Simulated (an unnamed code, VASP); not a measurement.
# Two plane-wave programs on CaF2

Contents of INCAR:

```
SYSTEM = CaF2
ALGO = Fast
EDIFF = 1E-6
ENCUT = 520
GGA = PE
ISIF = 2
ISMEAR = -1
LASPH = .TRUE.
LCHARG = .TRUE.
LELF = .TRUE.
LREAL = .FALSE.
LVHAR = .TRUE.
LWAVE = .FALSE.
NELM = 60
PREC = Accurate
SIGMA = 0.05
```

Contents of KPOINTS:

```
k-points
0
G
  7 7 9
  0 0 0
```

The input POSCAR:

```
CaF2
1.0
    3.7870687300      0.0000000000      0.0000000000
    0.0000000000      3.7495730000      0.0000000000
    0.0000000000      0.0000000000      3.0228940000
Ca F
1 2
Direct
    0.0000000000      0.0000000000      0.5000000000
    0.5000000000      0.0000000000      0.0000000000
    0.0000000000      0.5000000000      0.0000000000
```

Contents of input.yaml:

```yaml
crystal:
  lattice:
    - [3.78706873, 0.0, 0.0]
    - [0.0, 3.749573, 0.0]
    - [0.0, 0.0, 3.022894]
  atoms:
    - { symbol: Ca, position: [0.0, 0.0, 0.5] }
    - { symbol: F, position: [0.5, 0.0, 0.0] }
    - { symbol: F, position: [0.0, 0.5, 0.0] }
hamiltonian:
  xc: pbe
  pseudopotentials: { kind: paw }
kpoints:
  mp_grid: { grid: [7, 7, 9] }
scf:
  occupations: { method: fermi_dirac, width: 0.05 }
output:
  forces: true
  stress: true
  eigenvalues: true
```

Change from the starting cell: strain = 0.01.

Alike in both runs: task single point; functional PBE; k mesh 7 × 7 × 9; occupations fermi-dirac, width 0.05 eV; no spin polarisation.

|  | VASP | unnamed code |
| --- | --- | --- |
| version | VASP 6.6.1 | unnamed code |
| potentials or method | VASP PAW PBE potentials, release 64 (Ca_sv, F) | unnamed-code PAW |
| plane-wave cutoff (eV) | 520 | 420 |
| valence electrons in the cell | 24 | 24 |

VASP gave:

```
gap on the k mesh at the Fermi level (eV)       : 5.21
least direct gap on the mesh (eV)               : 5.73
pressure (GPa)                                  : -0.7
largest component of the traceless stress (GPa) : 0.85
```

Problem. What did the unnamed code give for the same quantities?

Solution. gap on the k mesh at the Fermi level (eV): 5.22; least direct gap on the mesh (eV): 5.74; pressure (GPa): -0.9; largest component of the traceless stress (GPa): 0.78.

Caveats: an odd mesh through Γ misses points on the zone boundary, where band edges often lie (VASP); odd divisions of the mesh miss points on the zone boundary, where band edges often lie, so the gap on the mesh can be too wide (unnamed code); the pressure holds a Pulay correction of +0.6 GPa for the finite cutoff (unnamed code).

How long it took:

- unnamed code: 1.4 s of wall time on 2 threads of an Arm Neoverse V2, started by `dft run input.yaml --threads 2 --pin off --max-ram 5632MiB --backend cpu --events-out ev --progress --plain --runs-dir out`.

Each time is that of a single run on a shared host, so it is rough. A time includes anything else that the run computed. The unnamed code was a development build. These times show the scale of the cost.
